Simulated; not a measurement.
NaBi, space group P4/mmm, a scan of one input key

Run with the program's Python interface.

`nabi_edit.py`
```python
'''Keys set on an Input object, for NaBi.'''

import dft as az

cell = (
    az.Lattice.of((3.405204, 0.0, 0.0), (0.0, 3.405204, 0.0), (0.0, 0.0, 4.867139))
    .atom('Na', (0.5, 0.5, 0.5))
    .atom('Bi', (0.0, 0.0, 0.0))
)

model = (
    cell.calculation()
    .basis(470)
    .kpoints(7, 7, 5)
    .functional('pbesol')
    .occupations('cold', width=0.1)
    .band_table()
)
typed = model.input()
rows = []
for value in [4, 6, 9]:
    edited = typed.set(az.key.basis.ecutrho_ratio, value)
    summary = az.Session.from_dict(edited).plan().execute().report
    rows.append((value, summary['free_energy_ev'], summary['n_iterations'], len(summary['eigenvalues_ev'][0]) if 'eigenvalues_ev' in summary else 0))
lines = [','.join(['density ratio', 'F eV', 'iterations', 'bands listed'])] + [','.join(f'{v:.4f}' if isinstance(v, float) else str(v) for v in row) for row in rows]
print('\n'.join(lines))
with open('edit.csv', 'w') as handle:
    handle.write('\n'.join(lines) + '\n')
print(edited.to_yaml())
```

```console
$ python nabi_edit.py
density ratio,F eV,iterations,bands listed
4,-13718.5449,8,16
6,-13718.5449,8,16
9,-13718.5449,8,16
crystal:
  lattice:
    - [3.405204, 0.0, 0.0]
    - [0.0, 3.405204, 0.0]
    - [0.0, 0.0, 4.867139]
  atoms:
    - { symbol: Na, position: [0.5, 0.5, 0.5] }
    - { symbol: Bi, position: [0.0, 0.0, 0.0] }
basis:
  ecutwfc: 470.0
  ecutrho_ratio: 9
kpoints:
  mp_grid:
    grid: [7, 7, 5]
hamiltonian:
  xc: pbesol
scf:
  occupations:
    method: cold
    width: 0.1
output:
  eigenvalues: true
```

Notes:
- Absolute energies stand on the zero of these potentials, so only differences at equal settings mean something. A total without «per atom» is that of the cell as typed.
- For a metal this k-point mesh is coarse: on a finer one energies can move by several to tens of meV an atom and pressures by half a GPa or more, differences at one mesh by less.
- Spin-orbit coupling, which matters for elements this heavy, is left out.
- This cell is a computed structure, which may not be the phase found in nature.
- Wall time of the script: 5.3 s on 1 thread of Arm Neoverse V2, on a shared host, peak memory 0.42 GiB.

(Lines on the test bed's own set-up are left out of the output.)
